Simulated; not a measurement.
# TaSe2 (P6_3/mmc): further runs

One crystal, TaSe2, is run at these levels: PBE; tasks: single point.

Program: an electronic-structure code. These are calculated values, not measurements. Logs are shortened: lines on timing, memory, paths and dates and some standing lists are left out, and cuts for length are marked.

## Step 1: The cell of the first run

The structure is hexagonal, space group P6_3/mmc (No. 194). Conventional cell: a = 3.430 Å, b = 3.430 Å, c = 12.583 Å, α = 90.00°, β = 90.00°, γ = 120.00°. Around Ta (site symmetry -6m2) lie 6 Se at 2.58 Å. Se (site symmetry 3m) is surrounded by 3 Ta at 2.58 Å.

## Step 2: Single point, PBE (strained by -1 %)

File input.yaml:

```yaml
crystal:
  lattice:
    - [3.43, 0.0, 0.0]
    - [-1.715, 2.970467135, 0.0]
    - [0.0, 0.0, 12.5829]
  atoms:
    - { symbol: Ta, position: [0.0, 0.0, 0.75] }
    - { symbol: Ta, position: [0.0, 0.0, 0.25] }
    - { symbol: Se, position: [0.6666666667, 0.3333333333, 0.882] }
    - { symbol: Se, position: [0.3333333333, 0.6666666667, 0.382] }
    - { symbol: Se, position: [0.6666666667, 0.3333333333, 0.618] }
    - { symbol: Se, position: [0.3333333333, 0.6666666667, 0.118] }
hamiltonian:
  xc: pbe
  pseudopotentials: { kind: paw }
kpoints:
  mp_grid: { grid: [7, 7, 2] }
scf:
  occupations: { method: fermi_dirac, width: 0.05 }
output:
  forces: true
  stress: true
  eigenvalues: true
```

Potentials or basis: built-in PAW.

On the command line:

```sh
$ dft run input.yaml --threads 2 --pin off --max-ram 5632MiB --backend cpu --events-out ev --progress --plain --runs-dir out
```

What it wrote:

```text
Warning: RAYON_NUM_THREADS=2 ignored (pool sized by the plan → 2); use --threads N
Engine: dft, x86_64-unknown-linux-gnu
Pseudopotentials: kind: paw
Pseudopotential: Ta, paw, valence charge 13, recommended cutoff 420 eV (normal), Ta.paw
Pseudopotential: Se, paw, valence charge 16, recommended cutoff 420 eV (normal), Se.paw
Functional definition: PBE
  parameter kappa = 0.804
  parameter beta = 0.06672455060314922
  exchange = pbe_x(kappa = kappa, mu = beta*pi^2/3)
  correlation = pbe_c(beta = beta)
Crystal: 6 atoms, lattice volume = 128.203 Å³
Basis set: ecut = 420 eV, 2515 PW (Γ), exchange–correlation on 48×48×180 points (8 copies of the dense FFT grid, shifted against one another)
Bands: 54, of which v1, the nominal top of the filled ones, is band 45 counted from 1 (44 counted from 0)
Symmetry: 24 space group operations
Space group: P63/mmc (ITA 194), of the structure as read, at distance tolerance 5.0e-5 Å
k-points: 16 of 98
Non-local potential: Ta, projectors of the file, l = 0: 3, l = 1: 2, l = 2: 2, l = 3: 1
Non-local potential: Se, projectors of the file, l = 0: 2, l = 1: 2, l = 2: 3, l = 3: 1
PAW form: soft (Blöchl's): semilocal exchange-correlation on the pseudo side does not see the compensation charge
PAW one-centre angular grid: Ta, 590 points (default); XC on 64 Gauss nodes
PAW one-centre angular grid: Se, 590 points (default); XC on 64 Gauss nodes
Initial density: superposition of atomic densities (neutral atoms: chi_scale 0, normalization atom), corrected by the library's trained network
Initial wavefunctions: pseudopotential atomic-orbital guess
Functional: x = pbe(κ = 0.804, μ = 0.2195149727645171), c = pbe(β = 0.06672455060314922)
SCF iter   1: F=—  HF=-41745.616882 eV  |F-HF|=—  |Δ(HF+E_count)|=         —  Δρ=3.86e-3  dr2=2.91e-2  ethr=1.77e-3  ⟨swp⟩=5.7  Hψ=3245  notcnv=0  defer=10
preconditioner: auto → LDOS  [metal: Δε(μ)=0.041 eV  Ē_g=8.470 eV  σ=0.050 eV  W_gap=0.20  n_scr=40 (ndim 8)  ℏωp=19.1 eV  f_vac=0.026  D(μ)=6.14/eV (n_scr^D=64)  β→1.0]
SCF iter   2: F=—  HF=-41745.624862 eV  |F-HF|=—  |Δ(HF+E_count)|=   7.98e-3  Δρ=1.12e-3  dr2=1.30e-3  ethr=3.23e-5  ⟨swp⟩=2.0  Hψ=1313  notcnv=0  defer=40
SCF iter   3: F=—  HF=-41745.625046 eV  |F-HF|=—  |Δ(HF+E_count)|=   1.84e-4  Δρ=5.50e-4  dr2=1.34e-3  ethr=1.45e-6  ⟨swp⟩=2.0  Hψ=1513  notcnv=0  defer=40
SCF iter   4: F=—  HF=-41745.624832 eV  |F-HF|=—  |Δ(HF+E_count)|=   2.13e-4  Δρ=1.41e-4  dr2=3.66e-5  ethr=1.45e-6  ⟨swp⟩=3.0  Hψ=1523  notcnv=0  defer=40
SCF iter   5: F=—  HF=-41745.624822 eV  |F-HF|=—  |Δ(HF+E_count)|=   1.03e-5  Δρ=2.75e-5  dr2=1.03e-6  ethr=4.07e-8  ⟨swp⟩=2.0  Hψ=1513  notcnv=0  defer=40
SCF iter   6: F=-41745.624822 eV  HF=-41745.624822 eV  |F-HF|=8.58e-8  |Δ(HF+E_count)|=   8.07e-8  Δρ=7.96e-6  dr2=7.80e-8  ethr=1.11e-10  ⟨swp⟩=9.4  Hψ=4278  notcnv=0
SCF 1 converged in 6 iterations: F = -41745.624822 eV  dr2 = 7.80e-8
SCF converged after 6 iterations
Free energy (F): -41745.624822 eV
Harris-Foulkes:  -41745.624822 eV  (|F-HF|=8.58e-8)
Internal energy: -41745.577059 eV  (E = F + TS)
E sigma→0 (E₀):  -41745.600940 eV
Entropy (-TS):   -0.047763 eV (-7.961 meV/atom)
Fermi energy:    11.615183 eV
--- Per-component energies (eV) ---
  E_band       = -1704.492804
  E_kinetic    = 1210.799156
  E_local      = -10924.426234  (includes V_loc(G=0)·N_el)
  E_nonlocal   = -2354.354085
  E_hartree    = 5258.984162
  E_xc         = -856.678132
  E_vxc        = -804.758310  (∫ρ·V_xc dr)
  E_paw        = -24438.155554  (= ΣΔE_a)
  E_vpaw       = 650.264203  (= ΣTr[D̂ρ^β])
  E_aug_tail   = -0.001966  (compensation charges beyond the density's cutoff)
  E_ewald      = -9641.744405
  E_smearing   = -0.047763  (= −TS)
  E_closure    = 0.000000  (closes the sum)
  Σ components = -41745.624822   (vs F -41745.624822, Δ=0.00e0)
--- Forces (eV/Å), atoms counted from 1 ---
  atom   1  Ta     0.00000000     0.00000000     0.00000000
  atom   2  Ta     0.00000000    -0.00000000     0.00000000
  atom   3  Se     0.00000000     0.00000000     0.32471754
  atom   4  Se    -0.00000000    -0.00000000     0.32471754
  atom   5  Se    -0.00000000     0.00000000    -0.32471754
  atom   6  Se    -0.00000000    -0.00000000    -0.32471754
  max |Σ_I F_I| component: 9.25e-18 eV/Å
--- Stress (GPa, compression-positive) ---
        3.927515       0.000000       0.000000
       -0.000000       3.927515       0.000000
        0.000000       0.000000       5.386823
  P = ⅓ Tr σ = 4.4140 GPa (44.140 kbar)
--- Band table (eV; the first three rows and the last of 16) ---
  k-point 0: bands = ["-56.3745", "-56.3745", "-35.6026", "-35.6026", "-35.6024", "-35.6024", "-35.6021", "-35.6021", "-35.6020", "-35.6020", "-35.5863", "-35.5863", "-35.5861", "-35.5861", "-35.5855", "-35.5855", "-35.5852", "-35.5852", "-35.5790", "-35.5788", "-35.5767", "-35.5765", "-22.8916", "-22.8915", "-22.8150", "-22.8150", "-22.8149", "-22.8149", "-2.7774", "-2.4401", "-1.6459", "-1.0943", "5.3401", "6.6981", "8.8024", "9.5850", "9.5850", "9.6384", "9.6384", "10.6775", "10.6775", "10.7289", "10.7289", "11.6167", "11.9102", "12.9881", "14.7212", "14.7212", "14.8887", "14.8887", "14.9982", "14.9982", "15.0587", "15.0587"]
  k-point 1: bands = ["-56.3745", "-56.3745", "-35.6025", "-35.6025", "-35.6025", "-35.6025", "-35.6021", "-35.6021", "-35.6021", "-35.6021", "-35.5862", "-35.5862", "-35.5862", "-35.5862", "-35.5853", "-35.5853", "-35.5853", "-35.5853", "-35.5789", "-35.5789", "-35.5766", "-35.5766", "-22.8916", "-22.8916", "-22.8149", "-22.8149", "-22.8149", "-22.8149", "-2.6416", "-2.6416", "-1.3414", "-1.3414", "5.8843", "5.8843", "9.6109", "9.6109", "9.6109", "9.6109", "10.0294", "10.0294", "10.7042", "10.7042", "10.7042", "10.7042", "12.7542", "12.7542", "14.7781", "14.7781", "14.7781", "14.7781", "15.0561", "15.0561", "15.0561", "15.0561"]
  k-point 2: bands = ["-56.3728", "-56.3728", "-35.6024", "-35.6023", "-35.6022", "-35.6021", "-35.6021", "-35.6020", "-35.6017", "-35.6015", "-35.5864", "-35.5864", "-35.5861", "-35.5861", "-35.5857", "-35.5855", "-35.5854", "-35.5852", "-35.5788", "-35.5785", "-35.5765", "-35.5762", "-22.8826", "-22.8825", "-22.8576", "-22.8576", "-22.8247", "-22.8247", "-2.5165", "-2.1862", "-1.5138", "-1.0040", "5.6856", "7.0160", "8.5334", "8.7033", "8.8004", "9.7904", "9.8700", "9.8783", "10.2063", "10.3263", "10.3470", "11.4990", "11.8247", "12.3622", "14.2158", "14.5888", "14.6063", "14.8998", "14.9546", "15.0502", "15.2119", "15.5279"]
  k-point 15: bands = ["-56.3647", "-56.3647", "-35.6017", "-35.6017", "-35.6011", "-35.6011", "-35.6004", "-35.6004", "-35.6003", "-35.6003", "-35.5871", "-35.5871", "-35.5864", "-35.5864", "-35.5860", "-35.5860", "-35.5857", "-35.5857", "-35.5776", "-35.5776", "-35.5752", "-35.5752", "-22.9962", "-22.9962", "-22.9321", "-22.9321", "-22.8393", "-22.8393", "-0.8328", "-0.8328", "-0.5881", "-0.5881", "6.6562", "6.6562", "6.8848", "6.8848", "7.9313", "7.9313", "8.3135", "8.3135", "8.7668", "8.7668", "9.9116", "9.9116", "12.0740", "12.0740", "14.1302", "14.1302", "15.0935", "15.0935", "15.9831", "15.9831", "16.7238", "16.7238"]
```

It took 1.9 s on 2 threads of Intel Xeon 6975P-C (Granite Rapids), shared host; peak memory 0.52 GiB.

Results:

```
Free energy            : -41745.6248 eV
Pressure               : 4.4 GPa
Largest force          : 0.325 eV/Å
Band gap on the k mesh : none (metal or under the smearing width)
```

Forces on the atoms (eV/Å):
```
Ta   0.000  0.000  0.000
Ta   0.000  0.000  0.000
Se   0.000  0.000  0.325
Se   0.000  0.000  0.325
Se   0.000  0.000 -0.325
Se   0.000  0.000 -0.325
```

Caveat: this functional lacks dispersion, which binds the layers, so the pressure and a relaxed spacing across them are unreliable. The run has no spin-orbit coupling, so splittings on Ta are missing.

## Step 3: Single point, PBE (strained by +1 %)

Edit input.yaml of step 2 so:

```diff
@@ -4,3 +4,3 @@
     - [-1.715, 2.970467135, 0.0]
-    - [0.0, 0.0, 12.5829]
+    - [0.0, 0.0, 12.8371]
   atoms:
```

Potentials or basis: built-in PAW.

On the command line:

```sh
$ dft run input.yaml --threads 2 --pin off --max-ram 5632MiB --backend cpu --events-out ev --progress --plain --runs-dir out
```

Run time: 2 s. Hardware: 2 threads of Intel Xeon 6975P-C (Granite Rapids), shared host; peak memory 0.5 GiB.

The run converged. Its results:

```yaml
Free_energy: -41745.6758 eV
Pressure: 1.8 GPa
Largest_force: 0.160 eV/Å
Band_gap_on_the_k_mesh: none (metal or under the smearing width)
```

Forces on the atoms (eV/Å):
```
Ta   0.000  0.000  0.000
Ta   0.000  0.000  0.000
Se   0.000  0.000 -0.160
Se   0.000  0.000 -0.160
Se   0.000  0.000  0.160
Se   0.000  0.000  0.160
```

Stress tensor (GPa, compression positive):
```
2.29 0.00 0.00
0.00 2.29 0.00
0.00 0.00 0.90
```

Levels at points of the mesh, in eV from the Fermi level:
| k point | band 40 | band 41 | band 42 | band 43 | band 44 | band 45 | band 46 | band 47 | band 48 | band 49 |
| --- | --- | --- | --- | --- | --- | --- | --- | --- | --- | --- |
| (0.00, 0.00, 0.00) | -0.82 | -0.82 | -0.77 | -0.77 | -0.20 | 0.19 | 1.24 | 3.10 | 3.10 | 3.19 |
| (0.00, 0.00, -0.50) | -1.68 | -0.80 | -0.80 | -0.80 | -0.80 | 1.00 | 1.00 | 3.13 | 3.13 | 3.13 |

Caveat: this functional lacks dispersion, which binds the layers, so the pressure and a relaxed spacing across them are unreliable. The run has no spin-orbit coupling, so splittings on Ta are missing.
